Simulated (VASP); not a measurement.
## SnS under changes of volume

One of the cells (24.877 Å³/atom); the others are scaled copies at fixed shape and fractional positions:

```xyz
2
Lattice="0.0000 2.9192 2.9192 2.9192 0.0000 2.9192 2.9192 2.9192 0.0000" Properties=species:S:1:pos:R:3 pbc="T T T"
Sn    2.9192    2.9192    2.9192
S     0.0000    0.0000    0.0000
```

Measurements of this composition are mostly on another form, of space group No. 62.

| Quantity | Value |
| --- | --- |
| Program | VASP 6.6.1 |
| Functional | PBE |
| Potentials or basis | VASP PAW PBE potentials, release 64 (Sn_d, S) |
| Cutoff | 520 eV |
| k mesh | 8 × 8 × 8 |
| Occupations | fermi-dirac, width 0.05 eV |
| Spin | no spin polarisation |

```tsv
volume (Å³/atom)	energy over the lowest point (meV/atom)	pressure (GPa)	gap on the mesh (eV)
22.926	32.23	5.4	0.71
23.413	17.97	3.9	0.68
23.901	8.10	2.5	0.66
24.877	0.00	0.1	0.53
25.365	1.04	-0.9	0.44
25.852	?	?	?
```

Question: What does the run at 25.852 Å³/atom give?

Answer: Energy over the lowest point 5.05 meV/atom; pressure -1.8 GPa; gap on the mesh 0.36 eV.

Worked out: A Birch-Murnaghan fit of order 3 (a polynomial in V^(-2/3)) to the other rows has its minimum at 24.96 Å³/atom with B0 = V·E''(V) = 54 GPa and B' = 4.1. It gives 5.04 meV/atom at 25.852 Å³/atom, against the run's 5.05, and -dE/dV = -1.8 GPa, against -1.8. A parabola through the other rows of the gap, of slope -5.83 eV per unit of ln V there, extrapolates to 0.34 eV, against the run's 0.36.

Energies are extrapolated to zero smearing.

Caveats: spin-orbit coupling is left out, which moves the levels of the heavy elements.

A mesh can miss the band edges.

Cost: 6 timed runs behind this (PBE equation of state; inputs of 2 atoms) needed 20 to 26 s of wall time each (median 22 s), on one MPI rank of Intel Xeon Platinum 8488C (Sapphire Rapids). Launch command: `mpirun -np 1 vasp_std > vasp.out`. The hosts were shared, so the times are rough.
